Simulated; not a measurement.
MgSe (F-43m) from a database of computed structures, relaxed with r2SCAN. It is cubic, F-43m (No. 216); conventional cell a = 5.947 Å, 26.29 Å³ an atom. Mg is surrounded by 4 Se at 2.58 Å; Se is surrounded by 4 Mg at 2.58 Å.

```cif
data_structure
_symmetry_space_group_name_H-M 'F-43m'
_symmetry_Int_Tables_number 216
_cell_length_a 5.9471
_cell_length_b 5.9471
_cell_length_c 5.9471
_cell_angle_alpha 90.000
_cell_angle_beta 90.000
_cell_angle_gamma 90.000
_cell_volume 210.34
loop_
_atom_site_label
_atom_site_type_symbol
_atom_site_symmetry_multiplicity
_atom_site_Wyckoff_symbol
_atom_site_fract_x
_atom_site_fract_y
_atom_site_fract_z
_atom_site_occupancy
Mg1 Mg 4 a 0.00000 0.00000 0.00000 1
Se1 Se 4 d 0.25000 0.25000 0.75000 1
```

3 runs of the program on this cell differ in the functional (and in the settings that go with it). Levels are in eV from each run's valence top; v1 is the last filled band, c1 the first empty one.

Run A, mean stress 0.0 GPa (compression positive):

| point | v5 | v3 | v1 | c1 | c2 | c3 |
| --- | --- | --- | --- | --- | --- | --- |
| Γ | -42.26 | 0.00 | 0.00 | 3.33 | 7.79 | 7.79 |
| X | -42.26 | -2.92 | -1.11 | 3.89 | 5.52 | 11.65 |
| U | -42.26 | -2.60 | -0.88 | 4.81 | 7.02 | 9.86 |

Run B, mean stress -0.2 GPa (compression positive):

| point | v5 | v3 | v1 | c1 | c2 | c3 |
| --- | --- | --- | --- | --- | --- | --- |
| Γ | -43.39 | 0.00 | 0.00 | 3.86 | 8.42 | 8.42 |
| X | -43.39 | -3.04 | -1.16 | 4.43 | 6.10 | 12.33 |
| U | -43.39 | -2.71 | -0.92 | 5.37 | 7.63 | 10.53 |

Run C, mean stress +1.1 GPa (compression positive):

| point | v5 | v3 | v1 | c1 | c2 | c3 |
| --- | --- | --- | --- | --- | --- | --- |
| Γ | -41.12 | 0.00 | 0.00 | 2.65 | 7.13 | 7.13 |
| X | -41.12 | -2.93 | -1.10 | 3.45 | 4.90 | 10.71 |
| U | -41.12 | -2.63 | -0.87 | 4.32 | 6.39 | 9.09 |

**Question.** Match the runs to PBE, r2SCAN, r2SCANh.

**Answer.** A is r2SCAN, B is r2SCANh, C is PBE. In order of the gap: PBE 2.65, r2SCAN 3.33, r2SCANh 3.86 eV.

(Simulation; spin polarisation is off.)

The runs are scalar-relativistic, without spin-orbit coupling.

The stress of a hybrid is loosely converged in these runs.

The meshes of the hybrids are coarse, so their gaps aren't converged to the digits shown.

Wall time of the runs with 2 atoms in the input: PBE band structure, 4 s; PBE relaxation, 4.3 s; r2SCAN single point, 7 s; r2SCAN relaxation, 9.3 s; r2SCANh single point, 1.8 min. They ran on 2 threads of Arm Neoverse N1. Launch command: `dft run input.yaml --threads 2 --pin off --max-ram 2211MiB --backend cpu --events-out ev --progress --plain --runs-dir out`. This isn't a like-for-like benchmark. The hosts were shared, so the times are rough. The program was a development build.
